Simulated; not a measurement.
# Ta2O5 (P2/m): a series of runs, part 2 of 2

Earlier steps stand in the parts before.

## Step 3: Single point, PBE

Contents of input.yaml:

```yaml
crystal:
  lattice:
    - [3.8414080139, 0.0, 0.0]
    - [0.0, 3.86271575, 0.0]
    - [-1.8189421445, 0.0, 6.5289594201]
  atoms:
    - { symbol: Ta, position: [0.35046927, 0.0, 0.20868547] }
    - { symbol: Ta, position: [0.64953073, 0.0, 0.79131453] }
    - { symbol: O, position: [0.5, 0.0, 0.5] }
    - { symbol: O, position: [0.81023943, 0.0, 0.12937875] }
    - { symbol: O, position: [0.18976057, 0.0, 0.87062125] }
    - { symbol: O, position: [0.3378757, 0.5, 0.20167071] }
    - { symbol: O, position: [0.6621243, 0.5, 0.79832929] }
hamiltonian:
  xc: pbe
  pseudopotentials: { kind: paw }
kpoints:
  mp_grid: { grid: [7, 7, 4] }
scf:
  occupations: { method: fermi_dirac, width: 0.05 }
basis:
  ecutwfc: "500 eV"
output:
  forces: true
  stress: true
  eigenvalues: true
```

Potentials or basis: built-in PAW.

On the command line:

```console
dft run input.yaml --threads 4 --pin off --max-ram 11264MiB --backend cpu --events-out ev --progress --plain --runs-dir out
```

Standard output:

```text
Warning: RAYON_NUM_THREADS=4 ignored (pool sized by the plan → 4); use --threads N
Engine: dft, aarch64-unknown-linux-gnu
Pseudopotentials: kind: paw
Pseudopotential: Ta, paw, valence charge 13, recommended cutoff 420 eV (normal), Ta.paw
Pseudopotential: O, paw, valence charge 6, recommended cutoff 420 eV (normal), O.paw
Functional definition: PBE
  parameter kappa = 0.804
  parameter beta = 0.06672455060314922
  exchange = pbe_x(kappa = kappa, mu = beta*pi^2/3)
  correlation = pbe_c(beta = beta)
Crystal: 7 atoms, lattice volume = 96.878 Å³
Basis set: ecut = 500 eV, 2443 PW (Γ), exchange–correlation on 60×60×100 points (8 copies of the dense FFT grid, shifted against one another)
Bands: 35, of which v1, the nominal top of the filled ones, is band 28 counted from 1 (27 counted from 0)
Symmetry: 4 space group operations
Space group: P2/m (ITA 10), of the structure as read, at distance tolerance 4.6e-5 Å
k-points: 60 of 196
Non-local potential: Ta, projectors of the file, l = 0: 3, l = 1: 2, l = 2: 2, l = 3: 1
Non-local potential: O, projectors of the file, l = 0: 2, l = 1: 2, l = 2: 1
PAW form: soft (Blöchl's): semilocal exchange-correlation on the pseudo side does not see the compensation charge
PAW one-centre angular grid: Ta, 590 points (default); XC on 64 Gauss nodes
PAW one-centre angular grid: O, 110 points (default); XC on 64 Gauss nodes
Initial density: superposition of atomic densities (neutral atoms: chi_scale 0, normalization atom), corrected by the library's trained network
Initial wavefunctions: pseudopotential atomic-orbital guess
Functional: x = pbe(κ = 0.804, μ = 0.2195149727645171), c = pbe(β = 0.06672455060314922)
SCF iter   1: F=—  HF=-22709.205054 eV  |F-HF|=—  |Δ(HF+E_count)|=         —  Δρ=3.77e-3  dr2=8.52e-3  ethr=1.77e-3  ⟨swp⟩=5.9  Hψ=8802  notcnv=0  defer=2
preconditioner: auto → Resta (q_TF=auto, 2.490 Å⁻¹)  ε∞=5.3  [insulator: Δε(μ)=2.325 eV  Ē_g=11.440 eV  σ=0.050 eV  W_gap=1.00  n_scr=26 (ndim 8)  ℏωp=23.9 eV  f_vac=0.158  D(μ)=0.00/eV (n_scr^D=0)  ε∞_Penn≈5.3]
SCF iter   2: F=—  HF=-22709.204750 eV  |F-HF|=—  |Δ(HF+E_count)|=   3.04e-4  Δρ=1.61e-3  dr2=1.31e-3  ethr=1.52e-5  ⟨swp⟩=2.0  Hψ=3582  notcnv=0  defer=12
SCF iter   3: F=—  HF=-22709.205042 eV  |F-HF|=—  |Δ(HF+E_count)|=   2.92e-4  Δρ=8.30e-4  dr2=3.54e-4  ethr=2.34e-6  ⟨swp⟩=2.0  Hψ=2888  notcnv=0  defer=12
SCF iter   4: F=—  HF=-22709.205240 eV  |F-HF|=—  |Δ(HF+E_count)|=   1.98e-4  Δρ=1.22e-4  dr2=1.10e-5  ethr=6.32e-7  ⟨swp⟩=2.9  Hψ=3918  notcnv=0  defer=12
SCF iter   5: F=—  HF=-22709.204953 eV  |F-HF|=—  |Δ(HF+E_count)|=   2.87e-4  Δρ=8.49e-5  dr2=5.63e-6  ethr=1.97e-8  ⟨swp⟩=2.0  Hψ=3570  notcnv=0  defer=12
SCF iter   6: F=—  HF=-22709.204952 eV  |F-HF|=—  |Δ(HF+E_count)|=   2.12e-7  Δρ=1.84e-5  dr2=3.02e-7  ethr=1.01e-8  ⟨swp⟩=2.0  Hψ=3128  notcnv=0  defer=12
SCF iter   7: F=-22709.204953 eV  HF=-22709.204953 eV  |F-HF|=3.51e-9  |Δ(HF+E_count)|=   2.91e-7  Δρ=9.14e-6  dr2=7.30e-8  ethr=1.79e-10  ⟨swp⟩=9.5  Hψ=8917  notcnv=0
SCF 1 converged in 7 iterations: F = -22709.204953 eV  dr2 = 7.30e-8
SCF converged after 7 iterations
Free energy (F): -22709.204953 eV
Harris-Foulkes:  -22709.204953 eV  (|F-HF|=3.51e-9)
Internal energy: -22709.204953 eV  (E = F + TS)
E sigma→0 (E₀):  -22709.204953 eV
Fermi energy:    8.241879 eV
--- Per-component energies (eV) ---
  E_band       = -546.579557
  E_kinetic    = 1601.113394
  E_local      = -4423.235023  (includes V_loc(G=0)·N_el)
  E_nonlocal   = 269.564110
  E_hartree    = 1643.339786
  E_xc         = -802.771745
  E_vxc        = -874.505635  (∫ρ·V_xc dr)
  E_paw        = -17585.189306  (= ΣΔE_a)
  E_vpaw       = -406.201991  (= ΣTr[D̂ρ^β])
  E_aug_tail   = 0.005302  (compensation charges beyond the density's cutoff)
  E_ewald      = -3412.031471
  E_smearing   = -0.000000  (= −TS)
  E_closure    = 0.000000  (closes the sum)
  Σ components = -22709.204953   (vs F -22709.204953, Δ=0.00e0)
--- Forces (eV/Å), atoms counted from 1 ---
  atom   1  Ta     0.02100394    -0.00000000    -0.02359118
  atom   2  Ta    -0.02100394     0.00000000     0.02359118
  atom   3  O      0.00000000     0.00000000     0.00000000
  atom   4  O      0.00587302     0.00000000     0.06927050
  atom   5  O     -0.00587302    -0.00000000    -0.06927050
  atom   6  O      0.00532846     0.00000000     0.03205498
  atom   7  O     -0.00532846    -0.00000000    -0.03205498
  max |Σ_I F_I| component: 8.67e-19 eV/Å
--- Stress (GPa, compression-positive) ---
        3.862755       0.000000      -0.003894
        0.000000       4.621869       0.000000
       -0.003894       0.000000       4.056439
  P = ⅓ Tr σ = 4.1804 GPa (41.804 kbar)
--- Band table (eV; the first three rows and the last of 60) ---
  k-point 0: bands = ["-60.6669", "-60.6587", "-27.4580", "-27.2735", "-27.2170", "-27.2111", "-27.0924", "-27.0720", "-11.3682", "-10.5754", "-9.9425", "-9.8741", "-9.8686", "2.0597", "2.0764", "2.1649", "3.8519", "3.9251", "4.5369", "4.6761", "4.9975", "5.3475", "5.6138", "6.0449", "6.1721", "6.2834", "6.4776", "6.4948", "9.4102", "9.7967", "9.9484", "11.4682", "11.5114", "12.4511", "12.9907"]
  k-point 1: bands = ["-60.6667", "-60.6589", "-27.4281", "-27.2752", "-27.2448", "-27.2131", "-27.0909", "-27.0736", "-11.2870", "-10.5799", "-10.0589", "-9.9238", "-9.7838", "1.3705", "2.0633", "2.9812", "3.9139", "4.1660", "4.4717", "4.4873", "4.8962", "5.3863", "5.7256", "6.1054", "6.1735", "6.1829", "6.3990", "6.4352", "9.3896", "9.8191", "9.9294", "11.3929", "11.6178", "12.8901", "12.9507"]
  k-point 2: bands = ["-60.6665", "-60.6591", "-27.3799", "-27.2951", "-27.2763", "-27.2117", "-27.0890", "-27.0754", "-11.1910", "-10.5869", "-10.1778", "-9.9207", "-9.7616", "1.1204", "1.9782", "3.5427", "3.9946", "4.2171", "4.3895", "4.5708", "4.6200", "5.4275", "5.8921", "6.0173", "6.1776", "6.2274", "6.3147", "6.3195", "9.3707", "9.8406", "9.9131", "11.3123", "11.7202", "12.8891", "12.9212"]
  k-point 59: bands = ["-60.6624", "-60.6603", "-27.4476", "-27.3997", "-27.2809", "-27.2227", "-27.1966", "-27.1887", "-10.3940", "-9.8828", "-9.6593", "-8.5359", "-8.4912", "1.0116", "1.6221", "1.6741", "1.8695", "2.1456", "2.1858", "2.4260", "2.7969", "3.3115", "4.5053", "4.6721", "4.8175", "6.3343", "6.9347", "7.0390", "10.3907", "12.0437", "12.6000", "13.0229", "13.4600", "13.7108", "14.4914"]
```

Wall time 2.7 s (4 threads of Arm Neoverse V2, shared host); peak memory 0.53 GiB.

Results:

```yaml
Free_energy: -22709.2050 eV
Pressure: 4.2 GPa
Largest_force: 0.070 eV/Å
Band_gap_on_the_k_mesh: 2.33 eV, indirect (least direct gap 2.92 eV)
```

Forces on the atoms (eV/Å):
```
Ta   0.021  0.000 -0.024
Ta  -0.021  0.000  0.024
O    0.000  0.000  0.000
O    0.006  0.000  0.069
O   -0.006  0.000 -0.069
O    0.005  0.000  0.032
O   -0.005  0.000 -0.032
```

Stress tensor (GPa, compression positive):
```
3.86 0.00 0.00
0.00 4.62 0.00
0.00 0.00 4.06
```

Caveat: odd divisions of the mesh miss points on the zone boundary, where band edges often lie, so the gap on the mesh can be too wide; spin-orbit coupling is left out, which moves the levels of the heavy elements. A hybrid or GW would open this gap; PBE tends to underestimate it.
